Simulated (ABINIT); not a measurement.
# AlP (F-43m) in ABINIT: further runs

Aim: see how the results for AlP move with the level of theory and the settings. Levels: LDA, PBEsol, r2SCAN. Tasks: band structure.

Everything below comes from runs of ABINIT 10.8.3 (patched build). Logs are shortened: lines on timing, memory, paths and dates and some standing lists are left out, and cuts for length are marked. The log counts tension as positive stress, the text compression.

**Measured values to compare with.**

A printed reference work, data compilation reports, for a bulk crystal of AlP at 4.2 K: band gap 2.505 eV (indirect).

The results are compared with them further down.

## Step 1: The structure

It takes space group F-43m (No. 216, cubic). The conventional cell has a = 5.451 Å, b = 5.451 Å, c = 5.451 Å, α = 90.00°, β = 90.00°, γ = 90.00°. P (site symmetry -43m) has 4 Al at 2.36 Å as nearest neighbours. Al (site symmetry -43m) has 4 P at 2.36 Å as nearest neighbours.

## Step 2: Band structure, LDA

run.abi

```
# Datasets: ground state, then fixed potential
ndtset 2

# Pseudopotentials
pp_dirpath "./"
pseudos "P.LDA_PW-JTH.xml, Al.LDA_PW-JTH.xml"

# Structure
acell 3.8544390642 3.8544390642 3.8544390642 Angstrom
rprim
     0.0000000000     0.7071067812     0.7071067812
     0.7071067812     0.0000000000     0.7071067812
     0.7071067812     0.7071067812     0.0000000000
ntypat 2
znucl 15 13
natom 2
typat 1 2
xred
     0.7500000000     0.7500000000     0.7500000000
     0.0000000000     0.0000000000     0.0000000000

# Plane-wave basis
ecut 20.0
pawecutdg 40.0

# Exchange and correlation
ixc 7

# Bands and occupations
occopt 3
tsmear 0.05 eV

# SCF cycle
nstep 100

# Output
iomode 3
prtwf 0
prteig 0
prtebands 0
prtden1 1

# Dataset 1
kptopt1 1
ngkpt1 8 8 8
nshiftk1 1
shiftk1 0.0 0.0 0.0
nband1 8
tolvrs1 1.0e-9

# Dataset 2: bands along G-X-W-K-G-L-U-W-L-K
iscf2 -2
getden2 1
nband2 14
nbdbuf2 4
tolwfr2 1.0e-11
kptopt2 -9
ndivsm2 8
prteig2 1
kptbounds2
     0.0000000000     0.0000000000     0.0000000000
     0.5000000000     0.0000000000     0.5000000000
     0.5000000000     0.2500000000     0.7500000000
     0.3750000000     0.3750000000     0.7500000000
     0.0000000000     0.0000000000     0.0000000000
     0.5000000000     0.5000000000     0.5000000000
     0.6250000000     0.2500000000     0.6250000000
     0.5000000000     0.2500000000     0.7500000000
     0.5000000000     0.5000000000     0.5000000000
     0.3750000000     0.3750000000     0.7500000000
```

Potentials or basis: JTH PAW LDA v2.0.

On the command line:

```bash
$ abinit run.abi > log 2>&1
```

run.abo:

```text
.Version 10.8.3 of ABINIT
 DATASET    1 : space group F-4 3 m (#216); Bravais cF (face-center cubic)
================================================================================
 Values of the parameters that define the memory need for DATASET  1.
     intxc =       0    ionmov =       0      iscf =      17    lmnmax =       8
     lnmax =       4     mgfft =      30  mpssoang =       2    mqgrid =    3001
     natom =       2  nloc_mem =       2    nspden =       1   nspinor =       1
    nsppol =       1      nsym =      24    n1xccc =       1    ntypat =       2
    occopt =       3   xclevel =       1
       mpw =        1185          nfft =       27000          nkpt =          29
 PAW method is used; the additional fine FFT grid is defined by:
   mgfftf=        45    nfftf =     91125
================================================================================
================================================================================

 DATASET    2 : space group F-4 3 m (#216); Bravais cF (face-center cubic)
================================================================================
 Values of the parameters that define the memory need for DATASET  2.
     intxc =       0    ionmov =       0      iscf =      -2    lmnmax =       8
     lnmax =       4     mgfft =      30  mpssoang =       2    mqgrid =    3001
     natom =       2  nloc_mem =       2    nspden =       1   nspinor =       1
    nsppol =       1      nsym =      24    n1xccc =       1    ntypat =       2
    occopt =       3   xclevel =       1
       mpw =        1209          nfft =       27000          nkpt =         139
 PAW method is used; the additional fine FFT grid is defined by:
   mgfftf=        45    nfftf =     91125
================================================================================
================================================================================

--------------------------------------------------------------------------------
------------- Echo of variables that govern the present computation ------------
--------------------------------------------------------------------------------
 -outvars: echo values of preprocessed input variables --------
            acell      7.2838342003E+00  7.2838342003E+00  7.2838342003E+00 Bohr
              amu      3.09737620E+01  2.69815390E+01
             ecut      2.00000000E+01 Hartree
           getden1          0
           getden2          1
             iscf1         17
             iscf2         -2
                       outvar_i_n : Printing only first  50 k-points.
              ixc           7
           jdtset        1    2
                       outvar_i_n : Printing only first  50 k-points.
           kptopt1          1
           kptopt2         -9
         kptrlatt        8    0    0      0    8    0      0    0    8
          kptrlen1     5.82706736E+01
          kptrlen2     3.00000000E+01
            natom           2
            nband1          8
            nband2         14
           nbdbuf1          0
           nbdbuf2          4
           ndtset           2
           ndivsm1          0
           ndivsm2          8
            ngfft          30      30      30
          ngfftdg          45      45      45
             nkpt1         29
             nkpt2        139
            nstep         100
             nsym          24
           ntypat           2
           occopt           3
        pawecutdg      4.00000000E+01 Hartree
        prtebands           0
           prteig1          0
           prteig2          1
            prtwf           0
            rprim      0.0000000000E+00  7.0710678120E-01  7.0710678120E-01
                       7.0710678120E-01  0.0000000000E+00  7.0710678120E-01
                       7.0710678120E-01  7.0710678120E-01  0.0000000000E+00
           shiftk1     0.00000000E+00  0.00000000E+00  0.00000000E+00
           shiftk2     5.00000000E-01  5.00000000E-01  5.00000000E-01
          spgroup         216
           tolvrs1     1.00000000E-09
           tolvrs2     0.00000000E+00
[... 249 lines left out ...]
         ecut(hartree)=     40.000   => boxcut(ratio)=   2.12177
--------------------------------------------------------------------------------

================================================================================
 Non-SCF case, kpt    1 (  0.00000  0.00000  0.00000), residuals and eigenvalues=
  9.59E-12  4.18E-12  3.12E-12  2.69E-12  2.95E-12  2.56E-12  3.06E-12  1.46E-12
  5.65E-12  1.74E-12  8.52E-13  3.52E-12  3.82E-12  1.16E-11
 -2.2704E-01  1.9724E-01  1.9724E-01  1.9724E-01  3.1260E-01  3.6179E-01
  3.6179E-01  3.6179E-01  5.2085E-01  5.2085E-01  5.6509E-01  6.4264E-01
  6.4264E-01  6.4264E-01
 Non-SCF case, kpt    2 (  0.02174  0.00000  0.02174), residuals and eigenvalues=
  9.12E-12  1.49E-12  6.53E-12  8.45E-12  6.73E-12  7.77E-12  8.71E-13  3.86E-12
  1.67E-12  2.94E-12  1.84E-12  6.61E-12  4.03E-12  1.92E-12
 -2.2678E-01  1.9546E-01  1.9660E-01  1.9660E-01  3.1450E-01  3.6093E-01
  3.6279E-01  3.6279E-01  5.1818E-01  5.2119E-01  5.6644E-01  6.4318E-01
[... 809 lines left out ...]
  4.8314E-01  4.8671E-01  5.3928E-01  5.5084E-01  7.4193E-01  7.6231E-01
  7.6989E-01  8.2603E-01
 Non-SCF case, kpt  138 (  0.38393  0.38393  0.73214), residuals and eigenvalues=
  3.08E-12  1.45E-12  2.54E-12  2.89E-12  2.78E-12  1.53E-12  3.25E-12  7.73E-12
  3.54E-12  4.29E-12  2.48E-07  3.92E-06  1.56E-05  3.56E-05
 -1.4165E-01  1.1265E-02  6.7783E-02  1.3476E-01  2.8503E-01  3.9269E-01
  4.9579E-01  5.0217E-01  5.3558E-01  5.5099E-01  7.4850E-01  7.7702E-01
  7.7866E-01  8.1663E-01
 Non-SCF case, kpt  139 (  0.37500  0.37500  0.75000), residuals and eigenvalues=
  2.01E-12  2.92E-12  3.69E-12  3.32E-12  3.70E-12  2.50E-12  3.03E-12  3.26E-12
  6.72E-12  3.92E-12  1.31E-06  1.10E-05  4.77E-05  1.71E-04
 -1.4064E-01  1.0295E-02  6.9102E-02  1.3268E-01  2.8184E-01  3.8142E-01
  5.0533E-01  5.1447E-01  5.3606E-01  5.5537E-01  7.4557E-01  7.7726E-01
  7.9489E-01  7.9964E-01

--- !ResultsGS
iteration_state: {dtset: 2, }
comment   : Summary of ground state results
lattice_vectors:
- [  0.0000000,   5.1504486,   5.1504486, ]
- [  5.1504486,   0.0000000,   5.1504486, ]
- [  5.1504486,   5.1504486,   0.0000000, ]
lattice_lengths: [   7.28383,    7.28383,    7.28383, ]
lattice_angles: [ 60.000,  60.000,  60.000, ] # degrees, (23, 13, 12)
lattice_volume:   2.7325314E+02
convergence: {deltae:  0.000E+00, res2:  0.000E+00, residm:  9.989E-12, diffor:  0.000E+00, }
etotal    :  -8.88336124E+00
entropy   :   0.00000000E+00
fermie    :   2.24023884E-01
cartesian_stress_tensor: null
pressure_GPa: null
xred      :
- [  7.5000E-01,   7.5000E-01,   7.5000E-01,  P]
- [  0.0000E+00,   0.0000E+00,   0.0000E+00, Al]
cartesian_forces: null
force_length_stats: {min: null, max: null, mean: null, }
...

 Integrated electronic density in atomic spheres:
 ------------------------------------------------
 Atom  Sphere_radius  Integrated_density
    1        1.60765          1.62827272
    2        1.90363          0.78943314

================================================================================

 ----iterations are completed or convergence reached----

 Mean square residual over all n,k,spin=   41.843E-13; max=  99.886E-13
 reduced coordinates (array xred) for    2 atoms
       0.750000000000      0.750000000000      0.750000000000
       0.000000000000      0.000000000000      0.000000000000

 cartesian coordinates (angstrom) at end:
    1      4.08825000002700     4.08825000002700     4.08825000002700
    2      0.00000000000000     0.00000000000000     0.00000000000000
 length scales=  7.283834200338  7.283834200338  7.283834200338 bohr
              =  3.854439064200  3.854439064200  3.854439064200 angstroms
 Eigenvalues (hartree) for nkpt= 139  k points:
 kpt#   1, nband= 14, wtk=  1.00000, kpt=  0.0000  0.0000  0.0000 (reduced coord)
  -0.22704    0.19724    0.19724    0.19724    0.31260    0.36179    0.36179    0.36179
   0.52085    0.52085    0.56509    0.64264    0.64264    0.64264
 kpt#   2, nband= 14, wtk=  1.00000, kpt=  0.0217  0.0000  0.0217 (reduced coord)
  -0.22678    0.19546    0.19660    0.19660    0.31450    0.36093    0.36279    0.36279
   0.51818    0.52119    0.56644    0.64318    0.64318    0.64438
 kpt#   3, nband= 14, wtk=  1.00000, kpt=  0.0435  0.0000  0.0435 (reduced coord)
  -0.22600    0.19044    0.19471    0.19471    0.31982    0.35844    0.36573    0.36573
   0.51087    0.52220    0.57046    0.64479    0.64479    0.64904
 kpt#   4, nband= 14, wtk=  1.00000, kpt=  0.0652  0.0000  0.0652 (reduced coord)
  -0.22470    0.18295    0.19172    0.19172    0.32768    0.35450    0.37046    0.37046
   0.50032    0.52378    0.57700    0.64745    0.64745    0.65545
 kpt#   5, nband= 14, wtk=  1.00000, kpt=  0.0870  0.0000  0.0870 (reduced coord)
  -0.22288    0.17377    0.18784    0.18784    0.33707    0.34939    0.37676    0.37676
   0.48820    0.52608    0.58578    0.65117    0.65117    0.66266
 kpt#   6, nband= 14, wtk=  1.00000, kpt=  0.1087  0.0000  0.1087 (reduced coord)
  -0.22056    0.16352    0.18328    0.18328    0.34341    0.34692    0.38443    0.38443
[... 386 lines left out ...]
  -0.14780    0.00926    0.07930    0.14301    0.29833    0.41759    0.45499    0.46394
   0.54878    0.55710    0.70325    0.74687    0.75122    0.83930
 kpt# 136, nband= 14, wtk=  1.00000, kpt=  0.4018  0.4018  0.6964 (reduced coord)
  -0.14541    0.01092    0.07290    0.13996    0.29334    0.41317    0.46917    0.47258
   0.54394    0.55321    0.72396    0.75392    0.76101    0.83466
 kpt# 137, nband= 14, wtk=  1.00000, kpt=  0.3929  0.3929  0.7143 (reduced coord)
  -0.14330    0.01160    0.06898    0.13720    0.28888    0.40370    0.48314    0.48671
   0.53928    0.55084    0.74193    0.76231    0.76989    0.82603
 kpt# 138, nband= 14, wtk=  1.00000, kpt=  0.3839  0.3839  0.7321 (reduced coord)
  -0.14165    0.01127    0.06778    0.13476    0.28503    0.39269    0.49579    0.50217
   0.53558    0.55099    0.74850    0.77702    0.77866    0.81663
 kpt# 139, nband= 14, wtk=  1.00000, kpt=  0.3750  0.3750  0.7500 (reduced coord)
  -0.14064    0.01029    0.06910    0.13268    0.28184    0.38142    0.50533    0.51447
   0.53606    0.55537    0.74557    0.77726    0.79489    0.79964

== END DATASET(S) ==============================================================
================================================================================

 -outvars: echo values of variables after computation  --------
            acell      7.2838342003E+00  7.2838342003E+00  7.2838342003E+00 Bohr
           etotal1    -8.8833612441E+00
            fcart1    -5.1054511506E-32 -2.5527255753E-31  1.5316353452E-31
                       5.1054511506E-32  2.5527255753E-31 -1.5316353452E-31
            rprim      0.0000000000E+00  7.0710678120E-01  7.0710678120E-01
                       7.0710678120E-01  0.0000000000E+00  7.0710678120E-01
                       7.0710678120E-01  7.0710678120E-01  0.0000000000E+00
           strten1     3.1835254228E-05  3.1835254228E-05  3.1835254228E-05
                       0.0000000000E+00  0.0000000000E+00  0.0000000000E+00
           xangst      4.0882500000E+00  4.0882500000E+00  4.0882500000E+00
                       0.0000000000E+00  0.0000000000E+00  0.0000000000E+00
             xred      7.5000000000E-01  7.5000000000E-01  7.5000000000E-01
                       0.0000000000E+00  0.0000000000E+00  0.0000000000E+00
 Calculation completed.
```

Wall time 27 s (1 thread of Intel Xeon 6975P-C (Granite Rapids), shared host); peak memory 0.11 GiB.

What came out:

```
Free energy                                           : -241.7286 eV
Pressure                                              : -0.9 GPa
Band gap on the k mesh                                : 1.44 eV, indirect (least direct gap 3.14 eV)
Band gap along the path                               : 1.44 eV, indirect (least direct gap 3.14 eV)
Valence electrons inside the program's atomic spheres : P 1.63; Al 0.79
```

Levels at the corners of the path, in eV from the valence-band top:
```tsv
point	band 1	band 2	band 3	band 4	band 5	band 6	band 7	band 8	band 9
Γ	-11.55	0.00	0.00	0.00	3.14	4.48	4.48	4.48	8.81
X	-9.16	-5.38	-2.13	-2.13	1.44	2.33	10.93	10.93	11.87
W	-9.11	-4.98	-3.23	-2.87	4.23	5.86	6.02	6.27	11.14
K	-9.19	-5.09	-3.49	-1.76	2.30	5.01	8.38	8.63	9.22
Γ	-11.55	0.00	0.00	0.00	3.14	4.48	4.48	4.48	8.81
L	-9.84	-5.61	-0.77	-0.77	2.68	4.74	4.74	8.09	11.47
U	-9.19	-5.09	-3.49	-1.76	2.30	5.01	8.38	8.63	9.22
W	-9.11	-4.98	-3.23	-2.87	4.23	5.86	6.02	6.27	11.14
L	-9.84	-5.61	-0.77	-0.77	2.68	4.74	4.74	8.09	11.47
K	-9.19	-5.09	-3.49	-1.76	2.30	5.01	8.38	8.63	9.22
```

## Step 3: Band structure, PBEsol

run.abi, as its differences from that of step 2:

```diff
@@ -5,3 +5,3 @@
 pp_dirpath "./"
-pseudos "P.LDA_PW-JTH.xml, Al.LDA_PW-JTH.xml"
+pseudos "P.GGA_PBE-JTH.xml, Al.GGA_PBE-JTH.xml"
 
@@ -24,5 +24,6 @@
 pawecutdg 40.0
+pawxcdev 0
 
 # Exchange and correlation
-ixc 7
+ixc -116133
```

Potentials or basis: JTH PAW PBE v2.0.

On the command line:

```bash
$ abinit run.abi > log 2>&1
```

It took 33 s on 1 thread of Intel Xeon 6975P-C (Granite Rapids), shared host; peak memory 0.12 GiB.

Results (log left out):

- Free energy: -239.5390 eV
- Pressure: 1.2 GPa
- Band gap on the k mesh: 1.42 eV, indirect (least direct gap 3.23 eV)
- Band gap along the path: 1.42 eV, indirect (least direct gap 3.23 eV)
- Valence electrons inside the program's atomic spheres: P 1.61; Al 0.77

Levels at the corners of the path, in eV from the valence-band top:
```tsv
point	band 1	band 2	band 3	band 4	band 5	band 6	band 7	band 8	band 9
Γ	-11.57	0.00	0.00	0.00	3.23	4.51	4.51	4.51	8.80
X	-9.18	-5.37	-2.14	-2.14	1.42	2.36	11.02	11.02	11.99
W	-9.13	-4.96	-3.25	-2.89	4.22	5.92	6.05	6.30	11.24
K	-9.21	-5.08	-3.51	-1.77	2.31	5.04	8.42	8.70	9.30
Γ	-11.57	0.00	0.00	0.00	3.23	4.51	4.51	4.51	8.80
L	-9.86	-5.62	-0.77	-0.77	2.74	4.74	4.74	8.09	11.50
U	-9.21	-5.08	-3.51	-1.77	2.31	5.04	8.42	8.70	9.30
W	-9.13	-4.96	-3.25	-2.89	4.22	5.92	6.05	6.30	11.24
L	-9.86	-5.62	-0.77	-0.77	2.74	4.74	4.74	8.09	11.50
K	-9.21	-5.08	-3.51	-1.77	2.31	5.04	8.42	8.70	9.30
```

Caveat: the PAW data sets were made with another functional, which shifts forces and pressure a little.

## Step 4: Band structure, r2SCAN

run.abi, as its differences from that of step 3:

```diff
@@ -22,8 +22,9 @@
 # Plane-wave basis
-ecut 20.0
-pawecutdg 40.0
-pawxcdev 0
+ecut 24.0
+pawecutdg 46.0
 
 # Exchange and correlation
-ixc -116133
+ixc -497498
+usekden 1
+pawxcdev 0
 
@@ -42,2 +43,3 @@
 prtden1 1
+prtkden1 1
 
@@ -49,3 +51,3 @@
 nband1 8
-tolvrs1 1.0e-9
+tolvrs1 1.0e-7
 
@@ -54,2 +56,3 @@
 getden2 1
+getkden2 1
 nband2 14
```

On the command line:

```bash
$ abinit run.abi > log 2>&1
```

Wall time 2.8 min (1 thread of Intel Xeon 6975P-C (Granite Rapids), shared host); peak memory 0.18 GiB.

The run converged. Its results:

```yaml
Free_energy: -138.5820 eV
Pressure: 1.1 GPa
Band_gap_on_the_k_mesh: 1.92 eV, indirect (least direct gap 4.01 eV)
Band_gap_along_the_path: 1.92 eV, indirect (least direct gap 4.01 eV)
Valence_electrons_inside_the_program's_atomic_spheres: P 1.59; Al 0.76
```

Levels at the corners of the path, in eV from the valence-band top:
```tsv
point	band 2	band 3	band 4	band 5	band 6	band 7
Γ	0.00	0.00	0.00	4.01	4.97	4.97
X	-5.48	-2.21	-2.21	1.92	2.85	12.04
W	-5.06	-3.31	-2.92	4.74	6.52	6.63
K	-5.17	-3.56	-1.82	2.81	5.60	9.13
Γ	0.00	0.00	0.00	4.01	4.97	4.97
L	-5.72	-0.81	-0.81	3.33	5.24	5.24
U	-5.17	-3.56	-1.82	2.81	5.60	9.13
W	-5.06	-3.31	-2.92	4.74	6.52	6.63
L	-5.72	-0.81	-0.81	3.33	5.24	5.24
K	-5.17	-3.56	-1.82	2.81	5.60	9.13
```

Caveat: totals of a meta-GGA on PAW files have another zero than those of a GGA; the PAW data sets were made with another functional, which shifts forces and pressure a little.

## Step 5: Summary

| level | potentials or basis | cutoff (eV) | fine-grid cutoff | gap on the mesh (eV) | pressure (GPa) |
| --- | --- | --- | --- | --- | --- |
| LDA | JTH PAW LDA v2.0 | 544 | 1088.46 eV | 1.44 | -0.9 |
| PBEsol | JTH PAW PBE v2.0 | 544 | 1088.46 eV | 1.42 | 1.2 |
| r2SCAN | JTH PAW PBE v2.0 | 653 | 1251.72 eV | 1.92 | 1.1 |

Alike in all rows: task band structure; no spin polarisation; cell as given; k mesh 8 × 8 × 8; smearing fermi-dirac 0.05 eV.

Caveats: the PAW data sets were made with another functional, which shifts forces and pressure a little (some runs); totals of a meta-GGA on PAW files have another zero than those of a GGA (some runs).

Total energies depend on the potentials used, so only differences within one code and one set of settings carry meaning.

## Step 6: Against experiment

Step 2. Against the measured gap of AlP, 2.505 eV (indirect; 4.2 K; a printed reference work, data compilation), the calculated 1.44 eV is off by -1.07 eV. The value is that of LDA, without temperature or zero-point motion. Semilocal functionals fall short of measured gaps as a rule.

Step 3. A measured gap of AlP is 2.505 eV (indirect; 4.2 K; a printed reference work, data compilation); the calculated 1.42 eV misses it by -1.08 eV. The value is that of PBEsol, without temperature or zero-point motion. Semilocal functionals fall short of measured gaps as a rule.

Step 4. A measured gap of AlP is 2.505 eV (indirect; 4.2 K; a printed reference work, data compilation); the calculated 1.92 eV misses it by -0.59 eV. The value is that of r2SCAN, without temperature or zero-point motion.
